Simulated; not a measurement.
CaZnF4 (started from an entry of an open crystallographic database) at its r2SCAN geometry, run at 4 levels of theory. Calculated for a static, non-magnetic cell.

The LDA input:
```yaml
crystal:
  lattice:
    - [-2.628285299, 2.628285299, 5.4936004289]
    - [2.628285299, -2.628285299, 5.4936004289]
    - [2.628285299, 2.628285299, -5.4936004289]
  atoms:
    - { symbol: Ca, position: [0.5, 0.5, 0.0] }
    - { symbol: Ca, position: [0.25, 0.75, 0.5] }
    - { symbol: Zn, position: [0.0, 0.0, 0.0] }
    - { symbol: Zn, position: [0.75, 0.25, 0.5] }
    - { symbol: F, position: [0.26872943, 0.3488038917, 0.438995844] }
    - { symbol: F, position: [0.0988038917, 0.1598080477, 0.5800744617] }
    - { symbol: F, position: [0.9098080477, 0.829733586, 0.561004156] }
    - { symbol: F, position: [0.579733586, 0.51872943, 0.4199255383] }
    - { symbol: F, position: [0.48127057, 0.9011961083, 0.061004156] }
    - { symbol: F, position: [0.6511961083, 0.0901919523, 0.9199255383] }
    - { symbol: F, position: [0.8401919523, 0.420266414, 0.938995844] }
    - { symbol: F, position: [0.170266414, 0.73127057, 0.0800744617] }
kpoints:
  mp_grid: { grid: [8, 8, 8] }
  band_path:
    path:
      - [0.0, 0.0, 0.0]
      - [0.0, 0.0, 0.5]
      - [0.25, 0.25, 0.25]
      - [0.0, 0.5, 0.0]
      - [0.5, 0.5, -0.5]
      - [0.3072230344, 0.6927769656, -0.3072230344]
      - [-0.3072230344, 0.3072230344, 0.3072230344]
      - [-0.1144460688, 0.1144460688, 0.5]
      - [0.5, 0.5, -0.1144460688]
    npoints: 1
hamiltonian:
  xc: lda
scf:
  occupations: { method: fixed }
  n_extra_bands: 7
output:
  forces: true
  stress: true
  eigenvalues: true
  write_density: true
  write_potential: true
  elf: true
  volumetric_format: npy
```

Main results, then, where recorded, the levels near the gap in eV from the Fermi energy (columns number the bands from 0), one row a point of the path (Γ, X, P, N, M, S, S₀, R, G):
```
Crystal: 12 atoms, lattice volume = 151.797 Å³
Symmetry: 8 space group operations
Space group: I41/a (ITA 88)
```
```
Basis set: ecut = 420 eV, 2987 PW (Γ)
k-points: 78 of 512
SCF converged after 8 iterations
Free energy (F): -16403.263101 eV
Fermi energy:    2.784086 eV
--- Forces (eV/Å), atoms counted from 1 ---
  atom   1  Ca      0.00000      0.00000      0.00000
  atom   2  Ca      0.00000      0.00000      0.00000
  atom   3  Zn      0.00000      0.00000      0.00000
  atom   4  Zn      0.00000      0.00000      0.00000
  atom   5  F     -0.01685    -0.04628    -0.05844
  atom   6  F       0.04628    -0.01685    -0.05844
  atom   7  F       0.01685      0.04628    -0.05844
  atom   8  F     -0.04628      0.01685    -0.05844
  atom   9  F       0.01685      0.04628      0.05844
  atom  10  F     -0.04628      0.01685      0.05844
  atom  11  F     -0.01685    -0.04628      0.05844
  atom  12  F       0.04628    -0.01685      0.05844
--- Stress (GPa, compression-positive) ---
       -5.441119       0.000000       0.000000
        0.000000      -5.441119       0.000000
        0.000000       0.000000      -5.175544
  P = ⅓ Tr σ = -5.3526 GPa (-53.526 kbar)
```
```tsv
band_45	band_46	band_47	band_48	band_49	band_50	band_51	band_52
-0.437	-0.231	-0.231	-0.031	0.000	5.140	8.667	8.756
-0.594	-0.423	-0.423	-0.158	-0.158	7.421	7.421	9.008
-0.578	-0.488	-0.488	-0.160	-0.160	7.429	7.429	9.041
-0.467	-0.365	-0.338	-0.158	-0.061	6.850	7.446	8.608
-0.423	-0.192	-0.192	-0.096	-0.096	6.786	6.786	8.671
-0.415	-0.357	-0.356	-0.143	-0.070	7.073	7.262	8.565
-0.415	-0.357	-0.356	-0.143	-0.070	7.073	7.262	8.565
-0.522	-0.466	-0.340	-0.175	-0.153	7.372	7.400	8.842
-0.522	-0.466	-0.340	-0.175	-0.153	7.372	7.400	8.842
```

With LDA the gap is 5.14 eV and direct, at Γ.

**Question.** Another run on the same cell gave
```
Basis set: ecut = 420 eV, 2987 PW (Γ)
k-points: 14 of 64
hybrid outer 1: dexx = +2.921e-1 eV, tail = 1.48e-3 eV
hybrid outer 2: dexx = +4.776e-5 eV, tail = 1.68e-6 eV, Δε = 1.22e-2 eV, ΔF = 3.71e-2 eV/Å
hybrid outer 3: dexx = +9.735e-8 eV, tail = 1.33e-8 eV, Δε = 4.35e-4 eV, ΔF = 1.26e-4 eV/Å
hybrid SCF converged: 3 outer / 19 inner (+2 warm-up)
Free energy (F): -16758.116312 eV
Fermi energy:    -0.404194 eV
--- Forces (eV/Å), atoms counted from 1 ---
  atom   1  Ca      0.00000      0.00000      0.00000
  atom   2  Ca      0.00000      0.00000      0.00000
  atom   3  Zn      0.00000      0.00000      0.00000
  atom   4  Zn      0.00000      0.00000      0.00000
  atom   5  F     -0.05398    -0.04416    -0.05009
  atom   6  F       0.04416    -0.05398    -0.05009
  atom   7  F       0.05398      0.04416    -0.05009
  atom   8  F     -0.04416      0.05398    -0.05009
  atom   9  F       0.05398      0.04416      0.05009
  atom  10  F     -0.04416      0.05398      0.05009
  atom  11  F     -0.05398    -0.04416      0.05009
  atom  12  F       0.04416    -0.05398      0.05009
--- Stress (GPa, compression-positive) ---
       -0.177567       0.000000       0.000000
        0.000000      -0.177567       0.000000
        0.000000       0.000000      -0.065239
  P = ⅓ Tr σ = -0.1401 GPa (-1.401 kbar)
```
```tsv
band_45	band_46	band_47	band_48	band_49	band_50	band_51	band_52
-0.495	-0.219	-0.219	-0.150	0.000	10.659	14.602	14.680
-0.714	-0.487	-0.487	-0.245	-0.245	13.285	13.285	14.931
-0.654	-0.583	-0.583	-0.258	-0.258	13.297	13.297	14.900
-0.538	-0.439	-0.372	-0.225	-0.132	12.551	13.242	14.485
-0.414	-0.226	-0.226	-0.194	-0.194	12.437	12.437	14.573
-0.493	-0.427	-0.366	-0.199	-0.143	12.815	13.071	14.236
-0.493	-0.427	-0.366	-0.199	-0.143	12.815	13.071	14.236
-0.619	-0.511	-0.402	-0.274	-0.229	13.221	13.261	14.712
-0.619	-0.511	-0.402	-0.274	-0.229	13.221	13.261	14.712
```
Which level of theory and mesh gave it?

**Answer.** It is DDH-PBE0, judged by the exchange loop and the size of the gap (a near hybrid could fit too), on 4×4×4; the blocks that differ from the first input, but for the band path:
```yaml
crystal:
  host: atoms
kpoints:
  mp_grid: { grid: [4, 4, 4] }
hamiltonian:
  xc:
    exchange: pbe
    correlation: pbe
    exx: { coeff: inverse_dielectric }
```
With DDH-PBE0 the gap is 10.66 eV and direct, at Γ. The mean stress, -0.1 GPa, is small, and the program warns that its thresholds are loose for a hybrid's stress.

PBE0. Against the first input these blocks differ (the band path and keys that only write files left aside):
```yaml
kpoints:
  mp_grid: { grid: [4, 4, 4] }
hamiltonian:
  xc: pbe0
```

```
Basis set: ecut = 420 eV, 2987 PW (Γ)
k-points: 14 of 64
hybrid outer 1: dexx = +6.684e-2 eV, tail = 1.87e-4 eV
hybrid outer 2: dexx = +3.283e-6 eV, tail = 8.28e-8 eV, Δε = 5.12e-3 eV, ΔF = 1.18e-2 eV/Å
hybrid outer 3: dexx = +1.740e-9 eV, tail = 4.30e-9 eV, Δε = 9.55e-5 eV, ΔF = 4.20e-5 eV/Å
hybrid SCF converged: 3 outer / 15 inner (+2 warm-up)
Free energy (F): -16756.035788 eV
Fermi energy:    1.084299 eV
--- Forces (eV/Å), atoms counted from 1 ---
  atom   1  Ca      0.00000      0.00000      0.00000
  atom   2  Ca      0.00000      0.00000      0.00000
  atom   3  Zn      0.00000      0.00000      0.00000
  atom   4  Zn      0.00000      0.00000      0.00000
  atom   5  F       0.01418    -0.00181    -0.00529
  atom   6  F       0.00181      0.01418    -0.00529
  atom   7  F     -0.01418      0.00181    -0.00529
  atom   8  F     -0.00181    -0.01418    -0.00529
  atom   9  F     -0.01418      0.00181      0.00529
  atom  10  F     -0.00181    -0.01418      0.00529
  atom  11  F       0.01418    -0.00181      0.00529
  atom  12  F       0.00181      0.01418      0.00529
--- Stress (GPa, compression-positive) ---
        1.670008       0.000000       0.000000
        0.000000       1.670008       0.000000
        0.000000       0.000000       1.700607
  P = ⅓ Tr σ = 1.6802 GPa (16.802 kbar)
```
```tsv
band_45	band_46	band_47	band_48	band_49	band_50	band_51	band_52
-0.477	-0.225	-0.225	-0.106	0.000	8.513	12.267	12.374
-0.673	-0.465	-0.465	-0.214	-0.214	10.987	10.987	12.623
-0.629	-0.555	-0.555	-0.221	-0.221	10.997	10.997	12.631
-0.516	-0.401	-0.373	-0.200	-0.106	10.324	10.990	12.179
-0.420	-0.215	-0.215	-0.157	-0.157	10.239	10.239	12.254
-0.458	-0.412	-0.366	-0.179	-0.117	10.573	10.806	12.047
-0.458	-0.412	-0.366	-0.179	-0.117	10.573	10.806	12.047
-0.584	-0.497	-0.380	-0.241	-0.200	10.929	10.967	12.423
-0.584	-0.497	-0.380	-0.241	-0.200	10.929	10.967	12.423
```

PBE0 gives a direct gap of 8.51 eV at Γ. At this geometry PBE0 finds +1.7 GPa, compression counted positive: its own equilibrium volume is larger. (The program warns that its thresholds are loose for a hybrid's stress.)

**Question.** In the first input these blocks are replaced (the band path and keys that only write files left aside):
```yaml
kpoints:
  mp_grid: { grid: [4, 4, 4] }
hamiltonian:
  xc: hf
```
What comes out?

**Answer.**
```
Basis set: ecut = 420 eV, 2987 PW (Γ)
k-points: 14 of 64
hybrid outer 1: dexx = +2.971e0 eV, tail = 3.40e-2 eV
hybrid outer 2: dexx = +3.253e-3 eV, tail = 2.50e-4 eV, Δε = 6.62e-2 eV, ΔF = 1.83e-1 eV/Å
hybrid outer 3: dexx = +3.585e-5 eV, tail = 2.50e-6 eV, Δε = 5.92e-3 eV, ΔF = 5.48e-3 eV/Å
hybrid outer 4: dexx = +3.550e-7 eV, tail = 4.30e-8 eV, Δε = 1.02e-3 eV, ΔF = 2.03e-3 eV/Å
hybrid outer 5: dexx = +5.598e-9 eV, tail = 2.48e-9 eV, Δε = 7.70e-5 eV, ΔF = 1.99e-4 eV/Å
hybrid SCF converged: 5 outer / 22 inner (+2 warm-up)
Free energy (F): -16576.301890 eV
Fermi energy:    -4.283428 eV
--- Forces (eV/Å), atoms counted from 1 ---
  atom   1  Ca      0.00000      0.00000      0.00000
  atom   2  Ca      0.00000      0.00000      0.00000
  atom   3  Zn      0.00000      0.00000      0.00000
  atom   4  Zn      0.00000      0.00000      0.00000
  atom   5  F     -0.09353    -0.03516    -0.02679
  atom   6  F       0.03516    -0.09353    -0.02679
  atom   7  F       0.09353      0.03516    -0.02679
  atom   8  F     -0.03516      0.09353    -0.02679
  atom   9  F       0.09353      0.03516      0.02679
  atom  10  F     -0.03516      0.09353      0.02679
  atom  11  F     -0.09353    -0.03516      0.02679
  atom  12  F       0.03516    -0.09353      0.02679
--- Stress (GPa, compression-positive) ---
        3.798365       0.000000       0.000000
        0.000000       3.798365       0.000000
        0.000000       0.000000       3.618726
  P = ⅓ Tr σ = 3.7385 GPa (37.385 kbar)
```
```tsv
band_45	band_46	band_47	band_48	band_49	band_50	band_51	band_52
-0.553	-0.255	-0.208	-0.208	0.000	18.098	22.383	22.434
-0.776	-0.549	-0.549	-0.306	-0.306	21.147	21.147	22.486
-0.701	-0.633	-0.633	-0.340	-0.340	21.173	21.173	22.383
-0.586	-0.524	-0.385	-0.278	-0.179	20.196	20.870	22.125
-0.422	-0.279	-0.279	-0.239	-0.239	19.986	19.986	22.381
-0.571	-0.449	-0.375	-0.239	-0.196	20.504	20.798	21.634
-0.571	-0.449	-0.375	-0.239	-0.196	20.504	20.798	21.634
-0.686	-0.548	-0.466	-0.335	-0.287	21.055	21.116	22.268
-0.686	-0.548	-0.466	-0.335	-0.287	21.055	21.116	22.268
```
Hartree-Fock gives a direct gap of 18.10 eV at Γ. With the atoms held, the mean pressure is +3.7 GPa (compression positive). The stress of a hybrid is loosely converged here.

Small level splittings and stresses of the hybrids carry the error of their coarser meshes.

Totals of different functionals can't be compared.

The meshes of the hybrids are coarse, so their gaps aren't converged to the digits shown.

Cost: 8 timed runs behind this (inputs of 12 atoms; 1 unconverged or failed) lasted 28 s to 8.6 min of wall time each (median 3.3 min), on 4 threads of Arm Neoverse N1. For example: LDA single point, 28 s; PBE band structure, 31 s; PBE relaxation, 91 s; r2SCAN relaxation, 2.7 min; PBE0 single point, 6.2 min. Launch command: `dft run input.yaml --threads 4 --pin off --max-ram 7372MiB --backend cpu --events-out ev --progress --plain --runs-dir out`. This isn't a like-for-like benchmark. The machines were shared, so the times are rough. The program was a development build.
